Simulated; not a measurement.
**Orbital-resolved density of states of SrGaSiH**

```
CELL_PARAMETERS angstrom
4.18810 0.00000 0.00000
-2.09405 3.62700 0.00000
0.00000 0.00000 5.00250
ATOMIC_POSITIONS crystal
Sr 0.00000 0.00000 0.00000
Ga 0.66667 0.33333 0.54940
Si 0.33333 0.66667 0.44440
H 0.66667 0.33333 0.90310
```

Atom numbers follow the list: Sr1, Ga2, Si3, H4.

The cell is COD entry 4124020, as deposited and not checked against the literature; nothing was relaxed.

The calculation used an electronic-structure code, DFT, PBEsol, all-electron LAPW, scalar-relativistic.

Sampling and basis: a Γ-centred 7×7×5 k mesh, Fermi–Dirac smearing of 0.02 eV, basis error target 0.5 meV/atom, no spin polarisation.

States per eV for one atom of each kind, in 0.4 eV bins named by their centres, from the valence-band top, projected on a minimal set of Löwdin-orthogonalised atomic shells; orbitals are real harmonics on the Cartesian axes, equal curves share a column, and empty bins are left out, as is all above 2.8 eV, near the top of the computed bands.

Ga2 4p:

```
# E all pz px=py
-9.8 0.02 0.00 0.01
-9.4 0.06 0.00 0.03
-9.0 0.09 0.00 0.05
-8.6 0.12 0.00 0.06
-8.2 0.18 0.00 0.09
-7.8 0.12 0.00 0.06
-6.6 0.29 0.02 0.13
-6.2 0.27 0.05 0.11
-5.8 0.37 0.22 0.08
-5.4 0.20 0.13 0.03
-5.0 0.09 0.07 0.01
-4.6 0.01 0.01 0.00
-4.2 0.28 0.24 0.02
-3.8 0.51 0.33 0.09
-3.4 0.49 0.29 0.10
-3.0 0.40 0.14 0.13
-2.6 0.48 0.07 0.20
-2.2 0.54 0.03 0.25
-1.8 0.45 0.02 0.22
-1.4 0.34 0.04 0.15
-1.0 0.36 0.07 0.15
-0.6 0.11 0.01 0.05
0.6 0.06 0.04 0.01
1.0 0.24 0.17 0.04
1.4 0.45 0.26 0.10
1.8 0.42 0.20 0.11
2.2 0.45 0.16 0.15
2.6 0.42 0.15 0.13
```

Si3 3p:

```
# E all pz px=py
-9.8 0.01 0.00 0.00
-9.4 0.04 0.01 0.02
-9.0 0.06 0.00 0.03
-8.6 0.09 0.00 0.04
-8.2 0.15 0.00 0.07
-7.8 0.10 0.00 0.05
-6.6 0.16 0.00 0.08
-6.2 0.14 0.00 0.07
-5.8 0.13 0.04 0.04
-5.4 0.06 0.03 0.02
-5.0 0.02 0.01 0.00
-4.2 0.18 0.01 0.08
-3.8 0.42 0.03 0.20
-3.4 0.47 0.05 0.21
-3.0 0.44 0.03 0.20
-2.6 0.56 0.03 0.27
-2.2 0.69 0.03 0.33
-1.8 0.62 0.06 0.28
-1.4 1.55 1.21 0.17
-1.0 2.06 1.69 0.19
-0.6 0.34 0.18 0.08
-0.2 0.02 0.02 0.00
0.6 0.02 0.01 0.01
1.0 0.08 0.04 0.02
1.4 0.23 0.08 0.08
1.8 0.32 0.08 0.12
2.2 0.36 0.06 0.15
2.6 0.28 0.05 0.12
```

Sr1 5s:

```
# E all
-9.8 0.07
-9.4 0.07
-9.0 0.05
-8.6 0.03
-8.2 0.02
-7.8 0.01
-6.6 0.02
-6.2 0.02
-5.8 0.07
-5.4 0.03
-5.0 0.01
-4.2 0.02
-3.8 0.03
-3.4 0.02
-3.0 0.02
-2.6 0.02
-2.2 0.02
-1.8 0.01
-1.4 0.12
-1.0 0.11
-0.6 0.01
0.6 0.01
1.0 0.03
1.4 0.07
1.8 0.17
2.2 0.27
2.6 0.20
```

Ga2 4s:

```
# E all
-9.8 0.11
-9.4 0.26
-9.0 0.26
-8.6 0.29
-8.2 0.43
-7.8 0.26
-6.6 0.22
-6.2 0.19
-5.8 0.14
-5.4 0.05
-5.0 0.02
-4.2 0.04
-3.8 0.08
-3.4 0.09
-3.0 0.08
-2.6 0.07
-2.2 0.06
-1.8 0.03
-1.4 0.03
-1.0 0.04
-0.6 0.01
0.6 0.02
1.0 0.07
1.4 0.21
1.8 0.26
2.2 0.23
2.6 0.14
```

Si3 3s:

```
# E all
-9.8 0.11
-9.4 0.26
-9.0 0.27
-8.6 0.30
-8.2 0.42
-7.8 0.25
-6.6 0.37
-6.2 0.30
-5.8 0.28
-5.4 0.16
-5.0 0.08
-4.6 0.01
-4.2 0.01
-3.8 0.03
-3.4 0.04
-3.0 0.03
-2.6 0.04
-2.2 0.04
-1.8 0.02
-1.4 0.05
-1.0 0.05
-0.6 0.01
0.6 0.02
1.0 0.07
1.4 0.17
1.8 0.15
2.2 0.15
2.6 0.11
```

H4 1s:

```
# E all
-9.8 0.02
-9.4 0.04
-9.0 0.04
-8.6 0.06
-8.2 0.10
-7.8 0.07
-6.6 0.15
-6.2 0.18
-5.8 0.38
-5.4 0.25
-5.0 0.14
-4.6 0.03
-4.2 0.25
-3.8 0.34
-3.4 0.32
-3.0 0.13
-2.6 0.06
-2.2 0.03
-1.8 0.02
-1.4 0.12
-1.0 0.31
-0.6 0.09
-0.2 0.01
1.0 0.04
1.4 0.08
1.8 0.10
2.2 0.09
2.6 0.09
```

The run behind this (4 atoms in its input) took 2.2 min on one thread of AMD EPYC 7R43 (Zen 3), with a peak memory of 0.52 GiB. Launch command: `dft run input.yaml --threads 1 --pin off --max-ram 4096MiB --backend cpu --events-out ev --progress --plain --runs-dir out`. The host was shared with other jobs. The program was a development build.
